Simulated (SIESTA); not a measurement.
Bi2SO2:

```
CELL_PARAMETERS angstrom
3.87730 0.00000 0.00000
0.00000 11.96369 0.00000
0.00000 0.00000 3.84260
ATOMIC_POSITIONS crystal
Bi 0.08066 0.35612 0.00000
Bi 0.91934 0.64388 0.00000
Bi 0.58066 0.14388 0.50000
Bi 0.41934 0.85612 0.50000
S 0.50000 0.50000 0.50000
S 0.00000 0.00000 0.00000
O 0.05900 0.24911 0.50000
O 0.94100 0.75089 0.50000
O 0.55900 0.25089 0.00000
O 0.44100 0.74911 0.00000
```

The cell comes from a database or a generator and needn't be the stable form of this composition.

```yaml
Program: SIESTA 5.4.2
Task: single point
Functional: PBE
Potentials_or_basis: PseudoDojo 0.4 standard (PBE files)
Basis: DZP (energy shift 0.003 Ry; two zetas on semicore shells)
Grid_cutoff: 800 Ry
Energy_shift: 0.003 Ry
k_mesh: 7 × 3 × 7
Occupations: fermi-dirac, width 0.05 eV
Spin: no spin polarisation
```

On this cell: pressure 6.7 GPa; largest force 1.008 eV/Å; band gap on the k mesh 0.78 eV, indirect (least direct gap 1.13 eV).

The same run follows on a disturbed copy (atoms moved at random, drawn with an rms of 0.05 Å):

```
Bi S O
1.0
     3.87730    0.00000    0.00000
     0.00000   11.96369    0.00000
     0.00000    0.00000    3.84260
Bi S O
4 2 4
Direct
  0.08055 0.35083 0.99902
  0.93041 0.64139 0.00318
  0.57610 0.14319 0.49982
  0.41343 0.85986 0.48936
  0.49804 0.49986 0.50375
  0.99643 0.99764 0.99680
  0.06697 0.24926 0.48908
  0.93743 0.74880 0.50788
  0.56427 0.24946 0.99715
  0.43943 0.74759 0.99171
```

Q: What does the disturbed cell give?

A: The energy moves by +7.3 meV/atom; pressure 6.5 GPa; largest force 2.139 eV/Å; band gap on the k mesh 0.65 eV, indirect (least direct gap 1.04 eV).

Forces on the atoms (eV/Å):
```
Bi  -0.169  2.118 -0.245
Bi   0.007 -0.661  0.046
Bi   0.033 -0.974 -0.073
Bi   0.264 -0.334  0.093
S   -0.050 -0.186 -0.058
S   -0.018  0.215 -0.014
O   -0.170 -0.606  0.439
O   -0.026  0.427 -0.387
O    0.131 -0.345 -0.051
O   -0.003  0.347  0.249
```

Stress tensor (GPa, compression positive):
```
 6.31  0.00  0.02
 0.00  6.20 -0.28
 0.02 -0.28  7.10
```

Caveats: spin-orbit coupling is left out, which as a rule narrows the gap of such compounds by several tenths of an eV; an odd mesh through Γ misses points on the zone boundary, where band edges often lie; the basis of atomic orbitals isn't converged, which shifts pressures, moduli and gaps; forces of over 1 eV/Å show positions far from the minimum, so gaps and moduli don't describe the material at rest (some runs).

Run times: of two timed runs behind this (PBE single point; inputs of 10 atoms), the shorter took 2.7 min of wall time and the longer 3 min, on one thread of Intel Xeon 6975P-C (Granite Rapids). Launch command of the longer: `siesta Bi2SO2.fdf > Bi2SO2.out 2>&1`. The hosts were shared with other jobs.
